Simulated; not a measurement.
# AlGaN2: rattled cells

The task, for AlGaN2: see what random moves of the atoms cost.

Computed with an electronic-structure code (DFT PBE, scalar-relativistic, plane waves, PAW, unless a step's input says otherwise).

## Step 1: The starting structure

The structure is trigonal, space group P3m1 (No. 156). Conventional cell: a = 3.145 Å, b = 3.145 Å, c = 5.097 Å, α = 90.00°, β = 90.00°, γ = 120.00°. Al (site symmetry 3m) has 4 N at 1.89 to 1.90 Å as nearest neighbours. Ga (site symmetry 3m) has 4 N at 1.93 to 1.96 Å as nearest neighbours. N (site symmetry 3m) is surrounded by 3 Al at 1.90 Å and 1 Ga at 1.96 Å. Around N (site symmetry 3m) lie 1 Al at 1.89 Å and 3 Ga at 1.93 Å.

Coordinates:

```
Al Ga N
1.0
     3.14528    0.00000    0.00000
    -1.57264    2.72389    0.00000
     0.00000    0.00000    5.09689
Al Ga N
1 1 2
Direct
  0.00000 0.00000 0.99926
  0.66667 0.33333 0.49717
  0.66667 0.33333 0.11180
  0.00000 0.00000 0.62816
```

It goes back to an entry of the Materials Project, which need not be the stable form.

No relaxation comes first: the listed cell is the starting point.

## Step 2: The reference cell

The reference gives a free energy of -5092.1151 eV, pressure 5.04 GPa, largest force 0.027 eV/Å and gap on the mesh 2.87 eV. It was computed beforehand with the settings of the runs below.

## Step 3: Setting up rattled cells

All atoms are moved at random with no net shift, in some cells together with a random strain.

## Step 4: Point rms move = 0.282 Å

input.yaml

```yaml
crystal:
  lattice:
    - [3.119963108, 0.0215402384, 0.0059625642]
    - [-1.5413271603, 2.7452470784, -0.0252758302]
    - [0.0096622656, -0.0417170838, 5.0525981954]
  atoms:
    - { symbol: Al, position: [-0.0101536938, 0.023166415, 1.0587457231] }
    - { symbol: Ga, position: [0.6829801903, 0.3493190133, 0.4759826745] }
    - { symbol: "N", position: [0.6078641237, 0.2081534965, 0.0772209155] }
    - { symbol: "N", position: [0.0526427131, 0.0860277419, 0.6244506969] }
basis:
  ecutwfc: 420
kpoints:
  mp_grid: { grid: [6, 6, 4] }
hamiltonian:
  xc: pbe
scf:
  occupations: { method: gaussian, width: 0.05 }
output:
  forces: true
  stress: true
  eigenvalues: true
```

Run with:

```bash
> dft run input.yaml --threads 1 --pin off --max-ram 2560MiB --backend cpu --events-out ev --progress --plain --runs-dir out
```

The program printed (excerpt; [...] marks lines left out):

```text
Warning: RAYON_NUM_THREADS=1 ignored (pool sized by the plan → 1); use --threads N
[...]
Pseudopotentials: kind: paw
Pseudopotential: Al, paw, valence charge 3, recommended cutoff 420 eV (normal), Al.paw
Pseudopotential: Ga, paw, valence charge 13, recommended cutoff 420 eV (normal), Ga.paw
Pseudopotential: N, paw, valence charge 5, recommended cutoff 420 eV (normal), N.paw
Functional definition: PBE
[...]
Crystal: 4 atoms, lattice volume = 43.441 Å³
Basis set: ecut = 420 eV, 849 PW (Γ), exchange–correlation on 48×48×72 points (8 copies of the dense FFT grid, shifted against one another)
Bands: 17, of which v1, the nominal top of the filled ones, is band 13 counted from 1 (12 counted from 0)
Symmetry: 1 space group operations
Space group: P1 (ITA 1), of the structure as read, at distance tolerance 3.5e-5 Å
k-points: 76 of 144 (time reversal used)
[...]
SCF iter   1: F=—  HF=-5089.044139 eV  |F-HF|=—  |Δ(HF+E_count)|=         —  Δρ=2.63e-3  dr2=2.52e-3  ethr=1.77e-3  ⟨swp⟩=5.5  Hψ=6792  notcnv=0
[...]
SCF iter   6: F=-5089.044660 eV  HF=-5089.044660 eV  |F-HF|=3.48e-9  |Δ(HF+E_count)|=   1.06e-7  Δρ=5.79e-6  dr2=1.16e-8  ethr=3.85e-10  ⟨swp⟩=4.7  Hψ=5301  notcnv=0
[...]
SCF converged after 6 iterations
Free energy (F): -5089.044660 eV
[...]
E sigma→0 (E₀):  -5089.044660 eV
Fermi energy:    10.058815 eV
[...]
--- Forces (eV/Å), atoms counted from 1 ---
  atom   1  Al     6.37488207    -4.68523167    -4.38450085
  atom   2  Ga    -0.15403656     1.09856207     2.44033101
  atom   3  N     -6.16226989     5.44960873     2.80429283
  atom   4  N     -0.05857654    -1.86293475    -0.86009794
[...]
--- Stress (GPa, compression-positive) ---
       75.273862     -12.268023      -2.134305
      -12.268064      -0.316279      -2.119694
       -2.134304      -2.119701      -0.295805
  P = ⅓ Tr σ = 24.8873 GPa (248.873 kbar)
--- Band table (eV; the first three rows and the last of 76) ---
  k-point 0: bands = ["-7.4264", "-5.7410", "-4.5650", "-4.4860", "-4.3576", "-4.3157", "-3.4761", "1.9626", "5.5770", "7.2276", "8.9188", "9.1188", "9.3610", "10.7339", "14.0003", "17.3516", "18.6176"]
[...]
```

Run time: 2.5 s. Hardware: 1 thread of Intel Xeon 6975P-C (Granite Rapids), shared host; peak memory 0.42 GiB.

## Step 5: Point rms move = 0.353 Å

input.yaml

```yaml
crystal:
  lattice:
    - [3.1352042402, 0.0082442304, -0.037625624]
    - [-1.560462407, 2.7093605731, -0.0285913905]
    - [-0.0609718835, -0.0887017346, 5.032389907]
  atoms:
    - { symbol: Al, position: [-0.0670044606, -0.0522287041, 0.9794664161] }
    - { symbol: Ga, position: [0.5632943602, 0.2252585112, 0.4991244185] }
    - { symbol: "N", position: [0.641155807, 0.3599930452, 0.1396201279] }
    - { symbol: "N", position: [0.1958876267, 0.1336438143, 0.6181890475] }
basis:
  ecutwfc: 420
kpoints:
  mp_grid: { grid: [6, 6, 4] }
hamiltonian:
  xc: pbe
scf:
  occupations: { method: gaussian, width: 0.05 }
output:
  forces: true
  stress: true
  eigenvalues: true
```

Run with:

```bash
> dft run input.yaml --threads 1 --pin off --max-ram 2560MiB --backend cpu --events-out ev --progress --plain --runs-dir out
```

The program printed (excerpt; [...] marks lines left out):

```text
Warning: RAYON_NUM_THREADS=1 ignored (pool sized by the plan → 1); use --threads N
[...]
[... 5 set-up lines as earlier in the session ...]
[...]
Crystal: 4 atoms, lattice volume = 42.793 Å³
Basis set: ecut = 420 eV, 831 PW (Γ), exchange–correlation on 48×48×72 points (8 copies of the dense FFT grid, shifted against one another)
Bands: 17, of which v1, the nominal top of the filled ones, is band 13 counted from 1 (12 counted from 0)
[... 2 set-up lines as earlier in the session ...]
k-points: 76 of 144 (time reversal used)
[...]
SCF iter   7: F=-5077.732204 eV  HF=-5077.732204 eV  |F-HF|=1.03e-9  |Δ(HF+E_count)|=   1.41e-7  Δρ=6.59e-6  dr2=7.30e-9  ethr=3.85e-10  ⟨swp⟩=3.0  Hψ=5265  notcnv=0
[...]
SCF converged after 7 iterations
Free energy (F): -5077.732204 eV
[...]
E sigma→0 (E₀):  -5077.732204 eV
Fermi energy:    10.433620 eV
[...]
--- Forces (eV/Å), atoms counted from 1 ---
  atom   1  Al     0.64789560     2.64444581     0.69330462
  atom   2  Ga    55.45708480    14.51527518   -33.67793496
  atom   3  N      0.92734168    -1.87249761    -2.61671942
  atom   4  N    -57.03228151   -15.28720474    35.60136672
[...]
--- Stress (GPa, compression-positive) ---
      203.101351      54.043987    -125.205412
       54.043898      19.917819     -34.083534
     -125.205299     -34.083559      86.895202
  P = ⅓ Tr σ = 103.3048 GPa (1033.048 kbar)
--- Band table (eV; the first three rows and the last of 76) ---
  k-point 0: bands = ["-10.6785", "-6.9674", "-6.6102", "-5.9261", "-5.3148", "-5.2101", "-3.3479", "2.0468", "7.7823", "8.0326", "8.6159", "8.9904", "9.4813", "11.3859", "14.4077", "16.8887", "19.1844"]
[...]
```

It took 3.7 s on 1 thread of Intel Xeon 6975P-C (Granite Rapids), shared host; peak memory 0.42 GiB.

## Step 6: rms move = 0.200 Å

input.yaml

```yaml
crystal:
  lattice:
    - [3.1323022086, -0.0065035379, 0.0249800166]
    - [-1.5717833333, 2.70987924, -0.024781818]
    - [0.0404798246, -0.0230001726, 5.1604179552]
  atoms:
    - { symbol: Al, position: [-0.0371148731, -0.0594235727, 1.0126803866] }
    - { symbol: Ga, position: [0.7077476398, 0.3735575302, 0.5129492698] }
    - { symbol: "N", position: [0.7334637413, 0.3465744779, 0.1045465426] }
    - { symbol: "N", position: [-0.0707631746, 0.0059582312, 0.606223811] }
basis:
  ecutwfc: 420
kpoints:
  mp_grid: { grid: [6, 6, 4] }
hamiltonian:
  xc: pbe
scf:
  occupations: { method: gaussian, width: 0.05 }
output:
  forces: true
  stress: true
  eigenvalues: true
```

Run with:

```bash
> dft run input.yaml --threads 1 --pin off --max-ram 2560MiB --backend cpu --events-out ev --progress --plain --runs-dir out
```

The program printed (excerpt; [...] marks lines left out):

```text
Warning: RAYON_NUM_THREADS=1 ignored (pool sized by the plan → 1); use --threads N
[...]
[... 5 set-up lines as earlier in the session ...]
[...]
Crystal: 4 atoms, lattice volume = 43.746 Å³
Basis set: ecut = 420 eV, 855 PW (Γ), exchange–correlation on 48×48×72 points (8 copies of the dense FFT grid, shifted against one another)
Bands: 17, of which v1, the nominal top of the filled ones, is band 13 counted from 1 (12 counted from 0)
[... 2 set-up lines as earlier in the session ...]
k-points: 76 of 144 (time reversal used)
[...]
SCF iter   6: F=-5090.484862 eV  HF=-5090.484862 eV  |F-HF|=1.09e-8  |Δ(HF+E_count)|=   7.63e-8  Δρ=5.00e-6  dr2=8.34e-9  ethr=3.85e-10  ⟨swp⟩=4.2  Hψ=4744  notcnv=0
[...]
SCF converged after 6 iterations
Free energy (F): -5090.484862 eV
[...]
E sigma→0 (E₀):  -5090.484862 eV
Fermi energy:    10.083621 eV
[...]
--- Forces (eV/Å), atoms counted from 1 ---
  atom   1  Al     1.06215547     3.80561172    -1.92496465
  atom   2  Ga    -4.00755600     0.41930025    -2.57363298
  atom   3  N     -1.76534575    -3.16637053     1.35582022
  atom   4  N      4.71073654    -1.05852795     3.14276750
[...]
--- Stress (GPa, compression-positive) ---
       16.120447     -23.877852       2.749026
      -23.877799      41.421586      -3.787115
        2.749010      -3.787089      -0.294206
  P = ⅓ Tr σ = 19.0826 GPa (190.826 kbar)
--- Band table (eV; the first three rows and the last of 76) ---
  k-point 0: bands = ["-7.6399", "-6.0659", "-4.9916", "-4.7783", "-4.5842", "-4.5393", "-3.5310", "2.2110", "6.6340", "7.5970", "8.1481", "8.7978", "8.8580", "11.3090", "14.0468", "17.8569", "19.0720"]
[...]
```

Wall time 3.1 s (1 thread of Intel Xeon 6975P-C (Granite Rapids), shared host); peak memory 0.39 GiB.

## Step 7: At rms move = 0.370 Å

input.yaml

```yaml
crystal:
  lattice:
    - [3.1452826441, 0.0, 0.0]
    - [-1.572641322, 2.7238946719, 0.0]
    - [0.0, 0.0, 5.09689373]
  atoms:
    - { symbol: Al, position: [-0.0657497343, 0.0324880037, 0.983696043] }
    - { symbol: Ga, position: [0.6744123528, 0.3115034287, 0.496702273] }
    - { symbol: "N", position: [0.6985687259, 0.2352839941, 0.0488224505] }
    - { symbol: "N", position: [0.026101989, 0.0873912403, 0.7071792435] }
basis:
  ecutwfc: 420
kpoints:
  mp_grid: { grid: [6, 6, 4] }
hamiltonian:
  xc: pbe
scf:
  occupations: { method: gaussian, width: 0.05 }
output:
  forces: true
  stress: true
  eigenvalues: true
```

Run with:

```bash
> dft run input.yaml --threads 1 --pin off --max-ram 2560MiB --backend cpu --events-out ev --progress --plain --runs-dir out
```

The program printed (excerpt; [...] marks lines left out):

```text
[...]
SCF converged after 6 iterations
Free energy (F): -5076.822173 eV
[...]
E sigma→0 (E₀):  -5076.822173 eV
Fermi energy:    9.233232 eV
[...]
--- Forces (eV/Å), atoms counted from 1 ---
  atom   1  Al    43.35426670   -25.73077839     4.27129952
  atom   2  Ga    -0.88634895     0.32688236     0.39412603
  atom   3  N    -46.41714871    24.45141499    19.28646596
  atom   4  N      3.94904650     0.95258213   -23.95183875
[...]
--- Stress (GPa, compression-positive) ---
      174.142937     -89.324213     -65.808793
      -89.324213      40.994843      16.446769
      -65.808910      16.446749     108.412182
  P = ⅓ Tr σ = 107.8500 GPa (1078.500 kbar)
--- Band table (eV; the first three rows and the last of 76) ---
  k-point 0: bands = ["-7.5718", "-5.8222", "-5.6156", "-5.5959", "-5.4732", "-5.4607", "-4.0999", "1.3518", "6.3331", "7.1363", "7.5310", "8.1082", "8.3724", "10.0941", "14.7084", "15.6234", "18.6822"]
[...]
```

It took 3.5 s on 1 thread of Intel Xeon 6975P-C (Granite Rapids), shared host; peak memory 0.42 GiB.

## Step 8: Point rms move = 0.463 Å

input.yaml

```yaml
crystal:
  lattice:
    - [3.1452826441, 0.0, 0.0]
    - [-1.572641322, 2.7238946719, 0.0]
    - [0.0, 0.0, 5.09689373]
  atoms:
    - { symbol: Al, position: [0.1226832287, 0.1901127796, 1.0404364353] }
    - { symbol: Ga, position: [0.6218926351, 0.3652946963, 0.4869459349] }
    - { symbol: "N", position: [0.6564612357, 0.16678385, 0.1554842064] }
    - { symbol: "N", position: [-0.0677037661, -0.0555246593, 0.5535334335] }
basis:
  ecutwfc: 420
kpoints:
  mp_grid: { grid: [6, 6, 4] }
hamiltonian:
  xc: pbe
scf:
  occupations: { method: gaussian, width: 0.05 }
output:
  forces: true
  stress: true
  eigenvalues: true
```

Run with:

```bash
> dft run input.yaml --threads 1 --pin off --max-ram 2560MiB --backend cpu --events-out ev --progress --plain --runs-dir out
```

The program printed (excerpt; [...] marks lines left out):

```text
[...]
SCF converged after 6 iterations
Free energy (F): -5086.748218 eV
[...]
E sigma→0 (E₀):  -5086.748218 eV
Fermi energy:    10.020278 eV
[...]
--- Forces (eV/Å), atoms counted from 1 ---
  atom   1  Al     7.90934383    -0.38852285    -5.22378955
  atom   2  Ga     0.46191087    -7.85542384     1.35808114
  atom   3  N     -8.91012635    -0.43852594    -1.31880813
  atom   4  N      0.53886848     8.68243173     5.18448798
[...]
--- Stress (GPa, compression-positive) ---
       56.726047       2.284755     -15.401133
        2.284771      45.244655       6.082554
      -15.401118       6.082568      35.622690
  P = ⅓ Tr σ = 45.8645 GPa (458.645 kbar)
--- Band table (eV; the first three rows and the last of 76) ---
  k-point 0: bands = ["-7.8450", "-6.3805", "-4.5507", "-4.4847", "-4.1929", "-4.1788", "-2.9562", "2.3828", "5.8112", "7.7256", "8.3345", "9.0764", "9.6591", "10.3814", "13.9148", "16.1947", "18.4983"]
[...]
```

Wall time 3.2 s (1 thread of Intel Xeon 6975P-C (Granite Rapids), shared host); peak memory 0.41 GiB.

## Step 9: All points together

All points in order; energies are free energies above the reference cell:

| rms move (Å) | ΔE (meV/atom) | largest force (eV/Å) | shortest distance (Å) | pressure (GPa) | gap on the mesh (eV) |
| --- | --- | --- | --- | --- | --- |
| 0.000 | 0.0 | 0.03 | 1.89 | 5.0 | 2.87 |
| 0.200 | 407.6 | 5.76 | 1.70 | 19.1 | 2.45 |
| 0.282 | 767.6 | 9.05 | 1.56 | 24.9 | 1.35 |
| 0.353 | 3595.7 | 68.95 | 1.22 | 103.3 | 1.90 |
| 0.370 | 3823.2 | 55.90 | 1.24 | 107.8 | 1.72 |
| 0.463 | 1341.7 | 10.13 | 1.55 | 45.9 | 0.72 |

## Step 10: Outcome

| quantity | value |
| --- | --- |
| costliest cell | 3823.2 meV/atom at an rms move of 0.370 Å |

**Reading.** Cutoff, mesh or smearing here differ from converged choices, so read the numbers with care. The cost runs from 407.6 to 3823.2 meV/atom. Energy over the square of the rms move lies between 6.3 and 28.9 eV/Å² per atom; a harmonic solid under isotropic random moves would keep it roughly constant, while strain and close contacts change it. The gap on the mesh stays between 0.72 and 2.87 eV. Where forces pass 15 eV/Å atoms stand far too close, the PAW spheres overlap strongly and those numbers are rough.
